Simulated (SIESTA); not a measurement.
Crystal: Ta2O5.

```
Ta O
1.0
     3.40078    0.00000    0.00000
    -0.00806    3.86025    0.00000
    -0.69986   -0.10829    8.18171
Ta O
2 5
Direct
  0.51129 0.99623 0.53826
  0.90726 0.00856 0.98015
  0.58029 0.00034 0.77399
  0.98289 0.98619 0.43012
  0.47247 0.00858 0.10143
  0.49368 0.49348 0.54791
  0.99212 0.50661 0.95813
```

The cell comes from a database or a generator and needn't be the stable form of this composition.

```yaml
Program: SIESTA 5.4.2
Task: single point
Functional: PBEsol
Potentials_or_basis: PseudoDojo 0.4 standard (PBEsol files)
Basis: DZP (energy shift 0.003 Ry; two zetas on semicore shells)
Grid_cutoff: 800 Ry
Energy_shift: 0.003 Ry
k_mesh: 8 × 7 × 4
Occupations: fermi-dirac, width 0.05 eV
Spin: no spin polarisation
```

On this cell: pressure -2.4 GPa; largest force 0.426 eV/Å; band gap on the k mesh 2.28 eV, indirect (least direct gap 2.62 eV).

The same run follows on a disturbed copy (atoms moved at random, drawn with an rms of 0.05 Å):

```
Ta O
1.0
     3.40078    0.00000    0.00000
    -0.00806    3.86025    0.00000
    -0.69986   -0.10829    8.18171
Ta O
2 5
Direct
  0.50636 0.00493 0.54053
  0.89864 0.00564 0.98212
  0.57016 0.98836 0.77584
  0.99297 0.99254 0.42621
  0.48598 0.00161 0.10412
  0.49533 0.49611 0.54809
  0.99720 0.51648 0.96944
```

Question: What changes?

Answer: The energy moves by +16.8 meV/atom; pressure -2.0 GPa; largest force 1.475 eV/Å; band gap on the k mesh 2.28 eV, indirect (least direct gap 2.72 eV).

Forces on the atoms (eV/Å):
```
Ta   0.916 -0.154 -0.416
Ta   1.134  0.229 -0.608
O    0.030  0.365 -0.026
O   -0.928 -0.042  0.625
O   -1.325  0.289  0.580
O    0.176  0.050 -0.016
O   -0.004 -0.739 -0.137
```

Stress tensor (GPa, compression positive):
```
-2.03 -0.04 -0.88
-0.04 -2.01  0.46
-0.88  0.46 -2.06
```

Caveats: short orbitals over semicore shells can move pressures by several GPa; spin-orbit coupling is left out, which moves the levels of the heavy elements; an odd mesh through Γ misses points on the zone boundary, where band edges often lie; the basis of atomic orbitals isn't converged, which shifts pressures, moduli and gaps.

Timing: of two timed runs behind this (PBEsol single point; inputs of 7 atoms), the shorter took 78 s of wall time and the longer 80 s, on one thread of Arm Neoverse V2. Launch command: `siesta Ta2O5.fdf > Ta2O5.out 2>&1`. The hosts were shared, so the times are rough.
